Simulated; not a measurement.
**What a change of settings does to a run on YSe**

The cell is COD entry 1527462, as deposited and not checked against the literature; nothing was relaxed.

First run: DFT, PBEsol, all-electron LAPW, scalar-relativistic.

Command: `dft run input.yaml --threads 1 --pin off --max-ram 2048MiB --backend cpu --events-out ev --progress --plain --runs-dir out` The run took 12 s on 1 thread of Arm Neoverse V1, on a shared host, peak memory 0.29 GiB.

```yaml
crystal:
  lattice:
    - [0.0, 2.875, 2.875]
    - [2.875, 0.0, 2.875]
    - [2.875, 2.875, 0.0]
  atoms:
    - { symbol: "Y", position: [0.0, 0.0, 0.0] }
    - { symbol: Se, position: [0.5, 0.5, 0.5] }
kpoints:
  mp_grid: { grid: [7, 7, 7] }
  band_path:
    path:
      - [0.0, 0.0, 0.0]
      - [0.5, 0.0, 0.5]
      - [0.625, 0.25, 0.625]
      - [0.375, 0.375, 0.75]
      - [0.0, 0.0, 0.0]
      - [0.5, 0.5, 0.5]
      - [0.5, 0.25, 0.75]
      - [0.5, 0.0, 0.5]
    npoints: 5
scf:
  occupations: { method: fermi_dirac, width: 0.03 }
hamiltonian:
  xc: pbesol
  pseudopotentials: { kind: all_electron, lapw: { basis_error: 0.00025 } }
output:
  forces: true
  stress: true
  eigenvalues: true
```

Result: converged; pressure -2.50 GPa; 7 SCF iterations.

Spin polarisation is left out, and whether a magnetic state lies lower isn't shown here.

The input is then changed:

```diff
@@ -25,4 +25,5 @@
   xc: pbesol
   pseudopotentials: { kind: all_electron, lapw: { basis_error: 0.00025 } }
+  hubbard: { sites: [{ species: "Y", l: d, u_eff: 8.0 }], double_counting: fll }
 output:
   forces: true
```

Task: Predict the outcome of the changed run.

Result: It converged; pressure 9.53 GPa; 10 SCF iterations.
